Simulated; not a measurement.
Starting structure of a cell relaxation (symmetry kept):

```cif
data_structure
_symmetry_space_group_name_H-M 'Pm-3m'
_symmetry_Int_Tables_number 221
_cell_length_a 4.0980
_cell_length_b 4.0980
_cell_length_c 4.0980
_cell_angle_alpha 90.000
_cell_angle_beta 90.000
_cell_angle_gamma 90.000
_cell_volume 68.82
loop_
_atom_site_label
_atom_site_type_symbol
_atom_site_symmetry_multiplicity
_atom_site_Wyckoff_symbol
_atom_site_fract_x
_atom_site_fract_y
_atom_site_fract_z
_atom_site_occupancy
Rb1 Rb 1 b 0.50000 0.50000 0.50000 1
Au1 Au 1 a 0.00000 0.00000 0.00000 1
```

The calculation used DFT PBE, scalar-relativistic, plane waves, PAW.

Plane waves to 420 eV, a k mesh through Γ of 10×10×10 on the computed 2-atom cell and Gaussian smearing (0.01 eV); no spin polarisation.

Question: What does it relax to?

Answer: The volume increases by 2.51 Å³/atom to 36.92 Å³/atom, and the energy falls by 7.4 meV/atom. Final structure:
Space group Pm-3m (No. 221). a = 4.195 Å, b = 4.195 Å, c = 4.195 Å, α = 90.00°, β = 90.00°, γ = 90.00°
```
atom site symmetry x y z
  Rb    1b m-3m  0.5000  0.5000  0.5000
  Au    1a m-3m  0.0000  0.0000  0.0000
```

Spin–orbit coupling is left out, which can shift energies with elements as heavy as these.

Timing: a run of the PBE cell relaxation behind this (2 atoms in its input) took 6.2 s (wall time) on 4 threads of Arm Neoverse V1. Launch command: `dft run input.yaml --threads 4 --pin off --max-ram 11264MiB --backend cpu --events-out ev --progress --plain --runs-dir out`. The host was shared with other jobs. The program was a development build.
